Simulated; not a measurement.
# NbAs2 from LDA upwards

The starting cell is an entry of the Crystallography Open Database, a measured cell (1995, 295 K):

```
Nb As
1.0
     4.68400   -1.69800    0.00000
     4.68400    1.69800    0.00000
    -3.83093    0.00000    6.79326
Nb As
2 4
Cartesian
  0.7217 0.0000 1.3349
  4.8153 0.0000 5.4584
  3.3872 0.0000 0.7364
  2.1499 0.0000 6.0569
  6.2483 0.0000 3.2064
  -0.7112 0.0000 3.5868
```

Atoms and cell were relaxed at zero pressure with plane-wave PAW DFT (one set of PAW datasets, made under PBE, for all functionals; 420 eV, r2SCAN 500 eV; 6×6×3 Γ-centred mesh, fermi-dirac occupations of width 0.100 eV; no spin polarisation, no spin-orbit coupling, no dispersion correction), keeping the symmetry (C2/m, No. 12).

What cells and energies do LDA, PBEsol, PBE, r2SCAN give?

The relaxed conventional cells:

```
functional  a (Å)  b (Å)  c (Å)   β (°)  volume (Å³/atom)  formation energy (eV/atom)
       LDA  9.281  3.343  7.717  119.39             17.38                      -0.605
    PBEsol  9.340  3.360  7.769  119.39             17.70                      -0.595
       PBE  9.441  3.409  7.864  119.41             18.38                      -0.540
    r2SCAN  9.378  3.415  7.836  119.49             18.20                      -0.607
 the entry  9.368  3.396  7.799  119.42             18.01                           –
```

LDA gives the smallest volume and PBE the largest, 5.7 % more, the usual order, since LDA overbinds and PBE's gradient terms loosen the lattice. Against the entry's volume: LDA -3.5 %, PBEsol -1.7 %, PBE +2.0 %, r2SCAN +1.1 %; r2SCAN comes nearest. The formation energies span 0.07 eV an atom.

Caveats: each relaxation keeps the start's symmetry, so a distorted cell may lie lower; computed cells are at 0 K with fixed nuclei, while the entry holds thermal expansion, often some tenths of a per cent in volume and more in soft crystals; formation energies are at zero smearing against the elements' usual phases under the same functional, gases as free molecules, uncorrected.

Run times: 5 timed runs behind this (inputs of 6 atoms) needed 23 to 56 s of wall time each (median 24 s), on 2 threads of Intel Xeon Platinum 8488C (Sapphire Rapids). Launch command: `dft run input.yaml --threads 2 --pin off --max-ram 5632MiB --backend cpu --events-out ev --progress --plain --runs-dir out`. The hosts were shared, so the times are rough. The program was a development build.
